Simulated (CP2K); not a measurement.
# Au: equation of state with PBE

The system is Au.

```xyz
1
Lattice="2.8779 0.0000 0.0000 1.4390 2.4924 0.0000 1.4390 0.8308 2.3498" Properties=species:S:1:pos:R:3 pbc="T T T"
Au    0.0000    0.0000    0.0000
```

```json
{
  "Program": "CP2K 2026.2",
  "Task": "equation of state",
  "Functional": "PBE",
  "Potentials or basis": "POTENTIAL_UZH Au GTH-PBE-q19; TZVP-MOLOPT-PBE-GTH basis",
  "Density cutoff": "8163 eV",
  "k mesh": "11 × 11 × 11",
  "Occupations": "fermi-dirac, width 0.05 eV",
  "Spin": "no spin polarisation"
}
```

```json
{"Equilibrium volume": "17.86 Å³/atom (rough: see the caveat)", "Bulk modulus": "148 GPa (rough)"}
```

Energy against volume, from the lowest point:
| volume (Å³/atom) | energy (meV/atom) |
| --- | --- |
| 15.843 | 137.25 |
| 16.181 | 90.79 |
| 16.518 | 55.38 |
| 16.855 | 29.67 |
| 17.192 | 12.54 |
| 17.529 | 2.95 |
| 17.866 | 0.00 |

All runs of the series together: 7.5 min on 1 thread of Intel(R) Xeon(R) 6975P-C (Granite Rapids), on a shared host.

Caveat: the minimum lies near or beyond the end of the volumes run; the basis of atomic orbitals isn't converged, which shifts pressures, moduli and gaps. The run has no spin-orbit coupling, so splittings on Au are missing.
